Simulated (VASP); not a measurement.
# AlAs (P6_3mc) in VASP: reference runs

How does AlAs come out in PBE? The cell is run as given and disturbed.

Everything below comes from runs of VASP 6.6.1. Logs are shortened: lines on timing, memory, paths and dates and some standing lists are left out, and cuts for length are marked.

### 1 The structure

It takes space group P6_3mc (No. 186, hexagonal). Conventional cell: a = 4.002 Å, b = 4.002 Å, c = 6.578 Å, α = 90.00°, β = 90.00°, γ = 120.00°. As (site symmetry 3m) is surrounded by 4 Al at 2.45 to 2.46 Å. Al (site symmetry 3m) has 4 As at 2.45 to 2.46 Å as nearest neighbours.

Measurements of this composition are mostly on another form, of space group No. 216.

### 2 Single point, PBE

Contents of INCAR:

```
SYSTEM = AlAs
PREC = Accurate
ENCUT = 520
EDIFF = 1E-7
ISMEAR = -1
SIGMA = 0.05
LREAL = .FALSE.
LASPH = .TRUE.
NELM = 100
ALGO = Normal
ISIF = 2
LWAVE = .FALSE.
LCHARG = .TRUE.
GGA = PE
LELF = .TRUE.
LVHAR = .TRUE.
NBANDS = 16
```

Contents of KPOINTS:

```
regular mesh
0
G
  8 8 4
  0 0 0
```

Contents of POSCAR:

```
AlAs
1.0
    4.0023940520      0.0000000000      0.0000000000
   -2.0011970260      3.4661749250      0.0000000000
    0.0000000000      0.0000000000      6.5778050000
As Al
2 2
Direct
    0.6666666667      0.3333333333      0.8753170000
    0.3333333333      0.6666666667      0.3753170000
    0.6666666667      0.3333333333      0.5006830000
    0.3333333333      0.6666666667      0.0006830000
```

Potentials or basis: VASP PAW PBE potentials, release 64 (As, Al).

The run is started by

```bash
cat potpaw_PBE.64/As/POTCAR potpaw_PBE.64/Al/POTCAR > POTCAR
mpirun -np 1 vasp_std > vasp.out
```

OUTCAR:

```text
SYSTEM = AlAs
   PREC = Accurate
   ENCUT = 520
   EDIFF = 1E-7
   ISMEAR = -1
   LREAL = .FALSE.
   LASPH = .TRUE.
   NELM = 100
   ISIF = 2
   GGA = PE

 ion  position               nearest neighbor table
   1  0.667  0.333  0.875-   4 2.45   4 2.45   4 2.45   3 2.46
   2  0.333  0.667  0.375-   3 2.45   3 2.45   3 2.45   4 2.46
   3  0.667  0.333  0.501-   2 2.45   2 2.45   2 2.45   1 2.46
   4  0.333  0.667  0.001-   1 2.45   1 2.45   1 2.45   2 2.46

  LATTYP: Found a hexagonal cell.
 ALAT       =     4.0023940520
 C/A-ratio  =     1.6434676133

  Lattice vectors:

 A1 = (   4.0023940520,   0.0000000000,   0.0000000000)
 A2 = (  -2.0011970260,   3.4661749250,   0.0000000000)
 A3 = (   0.0000000000,   0.0000000000,   6.5778050000)

Analysis of symmetry for initial positions (statically):
=====================================================================
 Subroutine PRICEL returns:
 Original cell was already a primitive cell.

 Routine SETGRP: Setting up the symmetry group for a
 hexagonal supercell.

 Subroutine GETGRP returns: Found 12 space group operations
 (whereof  6 operations were pure point group operations)
 out of a pool of 24 trial point group operations.

The static configuration has the point symmetry C_3v.
 The point group associated with its full space group is C_6v.

Analysis of symmetry for dynamics (positions and initial velocities):
=====================================================================
 Subroutine PRICEL returns:
 Original cell was already a primitive cell.

 Routine SETGRP: Setting up the symmetry group for a
 hexagonal supercell.

 Subroutine GETGRP returns: Found 12 space group operations
 (whereof  6 operations were pure point group operations)
 out of a pool of 24 trial point group operations.

The dynamic configuration has the point symmetry C_3v.
 The point group associated with its full space group is C_6v.

 Subroutine INISYM returns: Found 12 space group operations
 (whereof  6 operations are pure point group operations),
 and found     1 'primitive' translations

----------------------------------------------------------------------------------------

                                     Primitive cell

  volume of cell :      91.2539

  direct lattice vectors                    reciprocal lattice vectors
     4.002394052  0.000000000  0.000000000     0.249850461  0.144251231  0.000000000
    -2.001197026  3.466174925  0.000000000     0.000000000  0.288502462  0.000000000
     0.000000000  0.000000000  6.577805000     0.000000000  0.000000000  0.152026398

  length of vectors
     4.002394052  4.002394052  6.577805000     0.288502462  0.288502462  0.152026398

  position of ions in fractional coordinates (direct lattice)
     0.666666667  0.333333333  0.875317000
     0.333333333  0.666666667  0.375317000
     0.666666667  0.333333333  0.500683000
     0.333333333  0.666666667  0.000683000

  ion indices of the primitive-cell ions
   primitive index   ion index
                 1           1
                 2           2
                 3           3
                 4           4

----------------------------------------------------------------------------------------

 KPOINTS: regular mesh

Automatic generation of k-mesh.
 Grid dimensions read from file:
 generate k-points for:    8    8    4

 Generating k-lattice:

  Cartesian coordinates                     Fractional coordinates (reciprocal lattice)
     0.031231308  0.018031404  0.000000000     0.125000000  0.000000000  0.000000000
     0.000000000  0.036062808  0.000000000     0.000000000  0.125000000  0.000000000
     0.000000000  0.000000000  0.038006599     0.000000000  0.000000000  0.250000000

  Length of vectors
     0.036062808  0.036062808  0.038006599

  Shift w.r.t. Gamma in fractional coordinates (k-lattice)
     0.000000000  0.000000000  0.000000000

 Subroutine IBZKPT returns following result:
 ===========================================

 Found     30 irreducible k-points:

 Following reciprocal coordinates:
            Coordinates               Weight
  0.000000  0.000000  0.000000      1.000000
  0.125000  0.000000  0.000000      6.000000
  0.250000  0.000000  0.000000      6.000000
  0.375000  0.000000  0.000000      6.000000
  0.500000  0.000000  0.000000      3.000000
  0.125000  0.125000  0.000000      6.000000
[... 16 lines left out ...]
  0.250000  0.000000  0.500000      6.000000
  0.375000  0.000000  0.500000      6.000000
 [... further k-points ...]
   k-points           NKPTS =     30   k-points in BZ     NKDIM =     30   number of bands    NBANDS=     16
   number of dos      NEDOS =    301   number of ions     NIONS =      4
   total plane-waves  NPLWV =  45000
   dimension x,y,z NGX =    30 NGY =   30 NGZ =   50
   dimension x,y,z NGXF=    60 NGYF=   60 NGZF=  100
   ions per type =               2   2
   NGX,Y,Z   is equivalent  to a cutoff of  12.46, 12.46, 12.64 a.u.
   NGXF,Y,Z  is equivalent  to a cutoff of  24.92, 24.92, 25.27 a.u.
 SYSTEM =  AlAs
   PREC   = accura    normal or accurate (medium, high low for compatibility)
   ISTART =      0    job   : 0-new  1-cont  2-samecut
   ICHARG =      2    charge: 1-file 2-atom 10-const
   ISPIN  =      1    spin polarized calculation?
   LNONCOLLINEAR =      F non collinear calculations
   LSORBIT =      F    spin-orbit coupling
   LASPH  =      T    aspherical Exc in radial PAW
   ENCUT  =  520.0 eV  38.22 Ry    6.18 a.u.   7.44  7.44 12.23*2*pi/ulx,y,z
   NELM   =    100;   NELMIN=  2; NELMDL= -5     # of ELM steps
   EDIFF  = 0.1E-06   stopping-criterion for ELM
   LREAL  =      F    real-space projection
   EDIFFG = 0.1E-05   stopping-criterion for IOM
   NSW    =      0    number of steps for IOM
   IBRION =     -1    ionic relax: 0-MD 1-quasi-New 2-CG
   NFREE  =      0    steps in history (QN), initial steepest desc. (CG)
   ISIF   =      2    stress and relaxation
   ISYM   =      2    0-nonsym 1-usesym 2-fastsym
   POTIM  = 0.5000    time-step for ionic-motion
   TEBEG  =    0.0;   TEEND  =   0.0 temperature during run
   PSTRESS=    0.0 pullay stress
   NELECT =      16.0000    total number of electrons
   NUPDOWN=      -1.0000    fix difference up-down
   EMIN   =  10.00;   EMAX   =-10.00  energy-range for DOS
   EFERMI =   0.00;   METHOD = LEGACY
   ISMEAR =    -1;   SIGMA  =   0.05  broadening in eV -4-tet -1-fermi 0-gaus
   EFERMI_NEDOS =   21; number of points for ismear=-14 and -15
   IALGO  =     38    algorithm
   IMIX   =      4    mixing-type and parameters
     AMIX     =   0.40;   BMIX     =  1.00
     AMIX_MAG =   1.60;   BMIX_MAG =  1.00
  volume/ion in A,a.u.               =      22.81       153.95
  Fermi-wavevector in a.u.,A,eV,Ry     =   0.916286  1.731529 11.423180  0.839580
  Thomas-Fermi vector in A             =   2.041124
   LORBIT       =      0    0 simple, 1 ext, 2 COOP (PROOUT), +10 PAW based schemes
   GGA     = PE    functional components
   LHFCALC =     F    Hartree Fock is set to
   AEXX    =    0.0000 exact exchange contribution
   IVDW    =     0    specifies the selected vdW correction
   LEPSILON=     F    determine dielectric tensor
   LRPA    =     F    only Hartree local field effects (RPA)
 non-spin polarized calculation
  energy-cutoff  :      520.00
  volume of cell :       91.25
 maximum number of plane-waves:      2515
 NGX is ok and might be reduce to    30
   NGX = 15   NGY = 15   NGZ = 25

 number of electron      16.0000000 magnetization

 Free energy of the ion-electron system (eV)
  ---------------------------------------------------
  ext. energy  EPLUGINS =         0.00000000
  ---------------------------------------------------
  free energy    TOTEN  =       -18.73497193 eV

  energy without entropy =      -18.73497193  energy(sigma->0) =      -18.73497193

 E-fermi :   4.7921     XC(G=0):  -9.0115

 val. band max:        3.9377457530   @ k =   0.0000   0.0000   0.0000
 cond. band min:       5.6799838679   @ k =   0.5000   0.0000   0.0000
 fundamental gap:      1.7422381150
 Fermi energy:         4.7921358535

 k-point     1 :       0.0000    0.0000    0.0000
  band No.  band energies     occupation
      1      -8.0032      2.00000
      2      -6.5968      2.00000
      3      -1.7194      2.00000
      4       2.9645      2.00000
      5       2.9645      2.00000
      6       3.8139      2.00000
[... 8 lines left out ...]
     15       9.5170      0.00000
     16      11.1691      0.00000

 k-point     2 :       0.1250    0.0000    0.0000
  band No.  band energies     occupation
      1      -7.8676      2.00000
      2      -6.4999      2.00000
      3      -1.6007      2.00000
      4       1.9212      2.00000
      5       2.6960      2.00000
      6       2.8051      2.00000
[... 8 lines left out ...]
     15      10.0731      0.00000
     16      10.2122      0.00000

 k-point     3 :       0.2500    0.0000    0.0000
  band No.  band energies     occupation
      1      -7.4856      2.00000
      2      -6.2600      2.00000
      3      -1.3376      2.00000
      4       0.5156      2.00000
      5       1.1948      2.00000
      6       2.2047      2.00000
[... 8 lines left out ...]
     15      10.8296      0.00000
     16      11.1548      0.00000

 k-point     4 :       0.3750    0.0000    0.0000
  band No.  band energies     occupation
      1      -6.9589      2.00000
      2      -6.0546      2.00000
      3      -1.3963      2.00000
      4      -0.2147      2.00000
      5       0.1797      2.00000
      6       1.8278      2.00000
[... 8 lines left out ...]
     15      11.5148      0.00000
     16      12.1425      0.00000
[... 324 lines left out ...]
 k-point    22 :       0.1250    0.0000    0.5000
  band No.  band energies     occupation
      1      -7.3064      2.00000
      2      -7.3064      2.00000
      3       0.3756      2.00000
      4       0.3756      2.00000
      5       2.5997      2.00000
      6       2.5997      2.00000
[... 8 lines left out ...]
     15      10.0428      0.00000
     16      10.0428      0.00000

 k-point    23 :       0.2500    0.0000    0.5000
  band No.  band energies     occupation
      1      -6.9682      2.00000
      2      -6.9682      2.00000
      3      -0.1950      2.00000
      4      -0.1950      2.00000
      5       1.9301      2.00000
      6       1.9301      2.00000
[... 8 lines left out ...]
     15      10.4906      0.00000
     16      10.4906      0.00000

 k-point    24 :       0.3750    0.0000    0.5000
  band No.  band energies     occupation
      1      -6.5463      2.00000
      2      -6.5463      2.00000
      3      -1.1652      2.00000
      4      -1.1652      2.00000
      5       2.0422      2.00000
      6       2.0422      2.00000
[... 8 lines left out ...]
     15      12.1749      0.00000
     16      12.1749      0.00000

 [... further k-points ...]
[... 5 lines left out ...]
  --------------------------------------------------------------------------------------
  -------------------------------------------------------------------------------------
  Total        1.3027804      1.3027804      1.2857186      0.0000000      0.0000000      0.0000000
  in kB       22.8733880     22.8733880     22.5738276      0.0000000      0.0000000      0.0000000
  external PRESSURE =      22.7735345 kB  Pullay stress =       0.0000000 kB

 VOLUME and BASIS-vectors are now :
 -----------------------------------------------------------------------------
  energy-cutoff  :      520.00
  volume of cell :       91.25
      direct lattice vectors                 reciprocal lattice vectors
     4.002394052  0.000000000  0.000000000     0.249850461  0.144251231  0.000000000
    -2.001197026  3.466174925  0.000000000     0.000000000  0.288502462  0.000000000
     0.000000000  0.000000000  6.577805000     0.000000000  0.000000000  0.152026398

 POSITION                                       TOTAL-FORCE (eV/Angst)
 -----------------------------------------------------------------------------------
      2.00120      1.15539      5.75766        -0.000000     -0.000000     -0.010979
     -0.00000      2.31078      2.46876         0.000000     -0.000000     -0.010979
      2.00120      1.15539      3.29340        -0.000000      0.000000      0.010979
     -0.00000      2.31078      0.00449         0.000000     -0.000000      0.010979
 -----------------------------------------------------------------------------------
    total drift:                               -0.000000     -0.000000      0.000468

  FREE ENERGIE OF THE ION-ELECTRON SYSTEM (eV)
  ---------------------------------------------------
  free  energy   TOTEN  =       -18.7349719280 eV

  energy  without entropy=      -18.7349719265  energy(sigma->0) =      -18.73497193
```

Run time: 23 s. Hardware: 1 thread of AMD EPYC 9R45 (Zen 5), shared host; peak memory 0.18 GiB.

What came out:

```
Free energy            : -18.7350 eV
Pressure               : 2.3 GPa
Largest force          : 0.011 eV/Å
Band gap on the k mesh : 1.74 eV, indirect (least direct gap 1.78 eV)
```

Forces in eV/Å, atoms in the order of the input:
```
As   0.000  0.000 -0.011
As   0.000  0.000 -0.011
Al   0.000  0.000  0.011
Al   0.000  0.000  0.011
```

A k mesh can miss the band edges.

### 3 Single point, PBE (atoms moved at random, drawn with an rms of 0.05 Å)

Contents of INCAR:

```
SYSTEM = AlAs
PREC = Accurate ; ENCUT = 520
EDIFF = 1E-7 ; ISMEAR = -1
SIGMA = 0.05 ; LREAL = .False.
LASPH = .True. ; NELM = 80
ALGO = Normal ; ISIF = 2
LWAVE = .False. ; LCHARG = .False.
GGA = PE ; NBANDS = 16
```

Contents of KPOINTS:

```
regular mesh
0
Gamma
  8 8 4
  0 0 0
```

Contents of POSCAR:

```
AlAs
1.0
    4.0023940520      0.0000000000      0.0000000000
   -2.0011970260      3.4661749250      0.0000000000
    0.0000000000      0.0000000000      6.5778050000
As Al
2 2
Direct
    0.6716520000      0.3393250000      0.8677550000
    0.3276500000      0.6701420000      0.3758920000
    0.6624270000      0.3238320000      0.5073750000
    0.3301090000      0.6585800000      0.0003930000
```

Potentials or basis: VASP PAW PBE potentials, release 64 (As, Al).

The run is started by

```bash
cat potpaw_PBE.64/As/POTCAR potpaw_PBE.64/Al/POTCAR > POTCAR
mpirun -np 1 vasp_std > vasp.out
```

OUTCAR:

```text
SYSTEM = AlAs
   PREC = Accurate
   ENCUT = 520
   EDIFF = 1E-7
   ISMEAR = -1
   LREAL = .False.
   LASPH = .True.
   NELM = 80
   ISIF = 2
   GGA = PE

 ion  position               nearest neighbor table
   1  0.672  0.339  0.868-   3 2.37   4 2.44   4 2.45   4 2.52
   2  0.328  0.670  0.376-   3 2.43   3 2.46   4 2.47   3 2.51
   3  0.662  0.324  0.507-   1 2.37   2 2.43   2 2.46   2 2.51
   4  0.330  0.659  0.000-   1 2.44   1 2.45   2 2.47   1 2.52

  LATTYP: Found a hexagonal cell.
 ALAT       =     4.0023940520
 C/A-ratio  =     1.6434676133

  Lattice vectors:

 A1 = (   4.0023940520,   0.0000000000,   0.0000000000)
 A2 = (  -2.0011970260,   3.4661749250,   0.0000000000)
 A3 = (   0.0000000000,   0.0000000000,   6.5778050000)

Analysis of symmetry for initial positions (statically):
=====================================================================
 Subroutine PRICEL returns:
 Original cell was already a primitive cell.

 Routine SETGRP: Setting up the symmetry group for a
 hexagonal supercell.

 Subroutine GETGRP returns: Found  1 space group operations
 (whereof  1 operations were pure point group operations)
 out of a pool of 24 trial point group operations.
[... 164 lines left out ...]
  free energy    TOTEN  =       -18.67268775 eV

  energy without entropy =      -18.67268775  energy(sigma->0) =      -18.67268775

 E-fermi :   4.8395     XC(G=0):  -9.0127

 val. band max:        4.0537309234   @ k =   0.0000   0.0000   0.0000
 cond. band min:       5.6996595077   @ k =   0.5000   0.5000   0.0000
 fundamental gap:      1.6459285843
 Fermi energy:         4.8395336353

 k-point     1 :       0.0000    0.0000    0.0000
  band No.  band energies     occupation
      1      -8.0128      2.00000
      2      -6.5677      2.00000
      3      -1.8329      2.00000
      4       2.9395      2.00000
      5       3.0333      2.00000
      6       3.6479      2.00000
[... 433 lines left out ...]
      3      -1.4032      2.00000
      4      -0.5151      2.00000
      5       0.2933      2.00000
      6       1.1875      2.00000
[... 8 lines left out ...]
     15      11.3121      0.00000
     16      11.8399      0.00000

 [... further k-points ...]
[... 5 lines left out ...]
  --------------------------------------------------------------------------------------
  -------------------------------------------------------------------------------------
  Total        0.9499728      0.9214175      2.3207380      0.2532233      0.5097345     -0.1098920
  in kB       16.6790165     16.1776600     40.7460367      4.4459336      8.9495928     -1.9294139
  external PRESSURE =      24.5342377 kB  Pullay stress =       0.0000000 kB

 VOLUME and BASIS-vectors are now :
 -----------------------------------------------------------------------------
  energy-cutoff  :      520.00
  volume of cell :       91.25
      direct lattice vectors                 reciprocal lattice vectors
     4.002394052  0.000000000  0.000000000     0.249850461  0.144251231  0.000000000
    -2.001197026  3.466174925  0.000000000     0.000000000  0.288502462  0.000000000
     0.000000000  0.000000000  6.577805000     0.000000000  0.000000000  0.152026398

 POSITION                                       TOTAL-FORCE (eV/Angst)
 -----------------------------------------------------------------------------------
      2.00916      1.17616      5.70792        -0.042879     -0.387050      0.894185
     -0.02970      2.32283      2.47254         0.249922     -0.405150     -0.023441
      2.00324      1.12246      3.33741        -0.232695      0.395470     -0.849440
      0.00328      2.28275      0.00259         0.025652      0.396731     -0.021304
 -----------------------------------------------------------------------------------
    total drift:                               -0.000004      0.000037      0.000416

  FREE ENERGIE OF THE ION-ELECTRON SYSTEM (eV)
  ---------------------------------------------------
  free  energy   TOTEN  =       -18.6726877492 eV

  energy  without entropy=      -18.6726877457  energy(sigma->0) =      -18.67268775
```

OSZICAR:

```text
N       E                     dE             d eps       ncg     rms          rms(c)
DAV:   1     0.403420558413E+02    0.40342E+02   -0.57714E+03  4224   0.805E+02
DAV:   2    -0.158836605918E+02   -0.56226E+02   -0.50991E+02  5800   0.121E+02
DAV:   3    -0.190924189677E+02   -0.32088E+01   -0.31940E+01  5704   0.300E+01
DAV:   4    -0.191264874622E+02   -0.34068E-01   -0.34066E-01  5128   0.374E+00
DAV:   5    -0.191272018103E+02   -0.71435E-03   -0.71434E-03  6312   0.550E-01    0.455E+00
DAV:   6    -0.187391738383E+02    0.38803E+00   -0.42234E-01  5064   0.291E+00    0.263E+00
DAV:   7    -0.186711428161E+02    0.68031E-01   -0.25894E-01  5720   0.225E+00    0.892E-01
DAV:   8    -0.186719589161E+02   -0.81610E-03   -0.15610E-02  4728   0.664E-01    0.161E-01
DAV:   9    -0.186724038860E+02   -0.44497E-03   -0.76893E-04  5912   0.163E-01    0.814E-02
DAV:  10    -0.186726880318E+02   -0.28415E-03   -0.39358E-04  4640   0.107E-01    0.177E-02
DAV:  11    -0.186726865234E+02    0.15083E-05   -0.20184E-05  6000   0.227E-02    0.944E-03
DAV:  12    -0.186726870625E+02   -0.53911E-06   -0.27189E-06  5080   0.900E-03    0.366E-03
DAV:  13    -0.186726876426E+02   -0.58003E-06   -0.79833E-07  5728   0.445E-03    0.195E-03
DAV:  14    -0.186726877830E+02   -0.14046E-06   -0.47791E-08  3488   0.122E-03    0.113E-03
DAV:  15    -0.186726877492E+02    0.33847E-07   -0.31579E-08  3608   0.102E-03
   1 F= -.18672688E+02 E0= -.18672688E+02  d E =-.350430E-08
```

Wall time 88 s (1 thread of AMD EPYC 9R45 (Zen 5), shared host); peak memory 0.28 GiB.

What came out:

```
Free energy            : -18.6727 eV
Pressure               : 2.5 GPa
Largest force          : 0.975 eV/Å
Band gap on the k mesh : 1.65 eV, indirect (least direct gap 1.72 eV)
```

Forces in eV/Å, atoms in the order of the input:
```
As  -0.043 -0.387  0.894
As   0.250 -0.405 -0.023
Al  -0.233  0.395 -0.849
Al   0.026  0.397 -0.021
```

Stress tensor (GPa, compression positive):
```
 1.67  0.44 -0.19
 0.44  1.62  0.89
-0.19  0.89  4.07
```
